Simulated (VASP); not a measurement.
GaP, 4 atoms in the cell. It takes space group P6_3mc (No. 186, hexagonal). The conventional cell has a = 3.842 Å, b = 3.842 Å, c = 6.333 Å, α = 90.00°, β = 90.00°, γ = 120.00°. Ga (site symmetry 3m) is surrounded by 4 P at 2.36 to 2.37 Å. Around P (site symmetry 3m) lie 4 Ga at 2.36 to 2.37 Å. Measurements of this composition are mostly on another form, of space group No. 216.

```yaml
Program: VASP 6.6.1
Task: relaxation of cell and atoms
Functional: PBEsol
Dispersion: D3(BJ)
Potentials_or_basis: VASP PAW PBE potentials, release 64 (Ga_d, P)
Cutoff: 600 eV
k_mesh: 8 × 8 × 4
Occupations: fermi-dirac, width 0.05 eV
Spin: no spin polarisation
Further_INCAR_settings: ALGO = Normal; EDIFF = 1e-06; IBRION = 2; EDIFFG = -0.01; NSW = 60; ISIF = 3
```

Potentials or basis: VASP PAW PBE potentials, release 64 (Ga_d, P).

Run with:

```bash
$ cat potpaw_PBE.64/Ga_d/POTCAR potpaw_PBE.64/P/POTCAR > POTCAR
$ mpirun -np 1 vasp_std > vasp.out
```

Hardware: 1 thread of Intel(R) Xeon(R) Platinum 8488C (Sapphire Rapids), with other jobs on the host.

**Question.** How long does it take, and how much memory?

**Answer.** Run time: 2 min on 1 thread of Intel(R) Xeon(R) Platinum 8488C (Sapphire Rapids), with other jobs on the host, peak memory 0.27 GiB. Counts: scf iterations 28, k points 30, ion steps 3.
